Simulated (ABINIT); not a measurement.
# MgTe (F-43m) in ABINIT: further runs, part 2 of 2

ABINIT 10.8.3 (patched build). The steps go on from the part before.

## (3) Band structure, OLYP

File run.abi:

```
# Datasets: ground state, then fixed potential
ndtset 2

# Pseudopotentials
pp_dirpath "./"
pseudos "Te.GGA_PBE-JTH.xml, Mg.GGA_PBE-JTH.xml"

# Structure
acell 6.46399765 6.46399765 6.46399765 Angstrom
angdeg 90.0 90.0 90.0
spgroup 216
brvltt 0
chkprim 0
ntypat 2
znucl 52 12
natom 8
natrd 2
typat 1 2
xred
     0.2500000000     0.2500000000     0.7500000000
     0.0000000000     0.0000000000     0.0000000000

# Plane-wave basis
ecut 15.0
pawecutdg 30.0

# Exchange and correlation
ixc -110131

# Bands and occupations
occopt 1

# SCF cycle
nstep 100
diemac 6.0
nline 6

# Output
iomode 3
prtwf 0
prteig 0
prtebands 0
prtvol 2
prtden1 1

# Dataset 1
kptopt1 1
ngkpt1 4 4 4
nshiftk1 1
shiftk1 0.0 0.0 0.0
nband1 34
tolvrs1 1.0e-9

# Dataset 2: bands along G-X-M-G-R-X
iscf2 -2
getden2 1
nband2 38
nbdbuf2 2
tolwfr2 1.0e-12
kptopt2 -5
ndivsm2 6
prteig2 1
kptbounds2
     0.0000000000     0.0000000000     0.0000000000
     0.0000000000     0.5000000000     0.0000000000
     0.5000000000     0.5000000000     0.0000000000
     0.0000000000     0.0000000000     0.0000000000
     0.5000000000     0.5000000000     0.5000000000
     0.0000000000     0.5000000000     0.0000000000
```

Potentials or basis: JTH PAW PBE v2.0.

Command:

```sh
abinit run.abi > log 2>&1
```

run.abo:

```text
.Version 10.8.3 of ABINIT
 DATASET    1 : the unit cell is not primitive
================================================================================
 Values of the parameters that define the memory need for DATASET  1.
     intxc =       0    ionmov =       0      iscf =      17    lmnmax =       8
     lnmax =       4     mgfft =      45  mpssoang =       2    mqgrid =    3012
     natom =       8  nloc_mem =       2    nspden =       1   nspinor =       1
    nsppol =       1      nsym =      96    n1xccc =       1    ntypat =       2
    occopt =       1   xclevel =       2
       mpw =        5088          nfft =       91125          nkpt =          10
 PAW method is used; the additional fine FFT grid is defined by:
   mgfftf=        64    nfftf =    262144
================================================================================
================================================================================

 DATASET    2 : the unit cell is not primitive
================================================================================
[... 1551 lines left out ...]
                       2.4385808234E-32  1.0897933611E-31 -1.8398671868E-31
           strten1    -4.8558623963E-05 -4.8558623963E-05 -4.8558623963E-05
                       0.0000000000E+00  0.0000000000E+00  0.0000000000E+00
           xangst      1.6159994125E+00  1.6159994125E+00  4.8479982375E+00
                       0.0000000000E+00  0.0000000000E+00  0.0000000000E+00
                       4.8479982375E+00  1.6159994125E+00  1.6159994125E+00
                       4.8479982375E+00  4.8479982375E+00  4.8479982375E+00
                       1.6159994125E+00  4.8479982375E+00  1.6159994125E+00
                       3.2319988250E+00  3.2319988250E+00  0.0000000000E+00
                       3.9580570159E-16  3.2319988250E+00  3.2319988250E+00
                       3.2319988250E+00  1.9790285079E-16  3.2319988250E+00
             xred      2.5000000000E-01  2.5000000000E-01  7.5000000000E-01
                       0.0000000000E+00  0.0000000000E+00  0.0000000000E+00
                       7.5000000000E-01  2.5000000000E-01  2.5000000000E-01
                       7.5000000000E-01  7.5000000000E-01  7.5000000000E-01
                       2.5000000000E-01  7.5000000000E-01  2.5000000000E-01
                       5.0000000000E-01  5.0000000000E-01  0.0000000000E+00
                       0.0000000000E+00  5.0000000000E-01  5.0000000000E-01
                       5.0000000000E-01  0.0000000000E+00  5.0000000000E-01
 Calculation completed.
```

What came out:

```
Free energy                                           : -7826.6181 eV
Band gap on the k mesh                                : 2.91 eV
Valence electrons inside the program's atomic spheres : Te 3.27; Mg 8.20
```

Levels at the corners of the path, in eV from the valence-band top:
```csv
point,band 28,band 29,band 30,band 31,band 32,band 33,band 34,band 35,band 36
Γ,-1.11,-1.11,0.00,0.00,0.00,2.91,3.40,3.40,3.40
X,-1.33,-0.63,-0.63,-0.63,-0.63,4.42,4.42,4.53,4.53
M,-1.44,-0.42,-0.42,-0.42,-0.42,4.65,4.65,4.65,4.65
Γ,-1.11,-1.11,0.00,0.00,0.00,2.91,3.40,3.40,3.40
R,-0.40,-0.40,-0.40,-0.40,-0.40,3.59,3.59,3.59,3.59
X,-1.33,-0.63,-0.63,-0.63,-0.63,4.42,4.42,4.53,4.53
```

Caveat: spin-orbit coupling is left out, which moves the levels of the heavy elements.

## (4) The reference run

An earlier run on the cell as given: functional PBE; potentials or basis JTH PAW PBE v2.0; cutoff 408 eV; k mesh 7 × 7 × 7; occupations fermi-dirac, width 0.05 eV; no spin polarisation.

- Band gap on the k mesh: 2.42 eV, direct
- Valence electrons inside the program's atomic spheres: Te 3.21; Mg 8.20

## (5) Overview

```tsv
task	level	potentials or basis	cell	k mesh	cutoff (eV)	smearing	SCF scheme (iscf)	SCF threshold (tolvrs)	k mesh for the DOS	line searches a band (nline)	fine-grid cutoff	other keys	gap on the mesh (eV)
projected density of states	LDA-PZ	PseudoDojo NC SR LDA v0.4.1 standard	cell strained at random at fixed volume	4 × 4 × 4, shifted	1143	fermi-dirac 0.05 eV	2	1e-12	6 × 6 × 6	-	-	iscf = 2; kshift = [0.5, 0.5, 0.5]; tolvrs = 1e-12	2.86
band structure	OLYP	JTH PAW PBE v2.0	as given	4 × 4 × 4	408	fixed	-	-	-	6	816.342 eV	nline = 6	2.91
single point	PBE	JTH PAW PBE v2.0	as given	7 × 7 × 7	408	fermi-dirac 0.05 eV	-	-	-	-	816.342 eV	-	2.42
```

Alike in all rows: no spin polarisation.

Caveats: spin-orbit coupling is left out, which moves the levels of the heavy elements.

Absolute energies hang on the potentials; compare differences alone.
